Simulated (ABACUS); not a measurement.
RbVF3:

```
Rb V F
1.0
     4.18200    0.00000    0.00000
     0.00000    4.18200    0.00000
     0.00000    0.00000    4.18200
Rb V F
1 1 3
Direct
  0.00000 0.00000 0.00000
  0.50000 0.50000 0.50000
  0.50000 0.00000 0.50000
  0.00000 0.50000 0.50000
  0.50000 0.50000 0.00000
```

| Quantity | Value |
| --- | --- |
| Program | ABACUS 3.10.1 |
| Task | single point |
| Functional | PBE |
| Potentials or basis | PseudoDojo NC SR 0.4.1 PBE standard |
| Cutoff | 1143 eV |
| Density cutoff | 4572 eV |
| Basis | plane waves |
| k mesh | 7 × 7 × 7 |
| Occupations | fermi-dirac, width 0.05 eV |
| Spin | collinear spin, ferromagnetic start |
| Starting moments | [0.0, 2.0, 0.0, 0.0, 0.0] μB |

On this cell: pressure 2.5 GPa; largest force zero by symmetry; net moment 3.00 μB per cell; band gap on the k mesh 0.90 eV, indirect (least direct gap 1.25 eV).

The same run follows on a disturbed copy (atoms moved at random, drawn with an rms of 0.05 Å):

```
CELL_PARAMETERS angstrom
4.18200 0.00000 0.00000
0.00000 4.18200 0.00000
0.00000 0.00000 4.18200
ATOMIC_POSITIONS crystal
Rb 0.99822 0.99279 0.00001
V 0.50329 0.50878 0.49343
F 0.50937 0.98968 0.49214
F 0.00002 0.50384 0.50107
F 0.49442 0.49740 0.99432
```

What changes?

The energy moves by +6.9 meV/atom; pressure 2.8 GPa; largest force 0.771 eV/Å; net moment 3.00 μB per cell; band gap on the k mesh 0.90 eV, indirect (least direct gap 1.24 eV).

Forces on the atoms (eV/Å):
```
Rb   0.041  0.104 -0.048
V   -0.137 -0.754  0.078
F   -0.068  0.694  0.027
F    0.113 -0.048 -0.045
F    0.051  0.005 -0.011
```

Stress tensor (GPa, compression positive):
```
 2.61  0.01  0.00
 0.01  3.37 -0.01
 0.00 -0.01  2.57
```

Caveats: an odd mesh through Γ misses points on the zone boundary, where band edges often lie.

Of two timed runs behind this (PBE single point; inputs of 5 atoms), the shorter took 23 s of wall time and the longer 2.8 min, on 4 MPI ranks of AMD EPYC 9R14 (Zen 4). Launch command: `OMP_NUM_THREADS=1 mpirun -np 4 abacus > log`. The hosts were shared, so the times are rough.
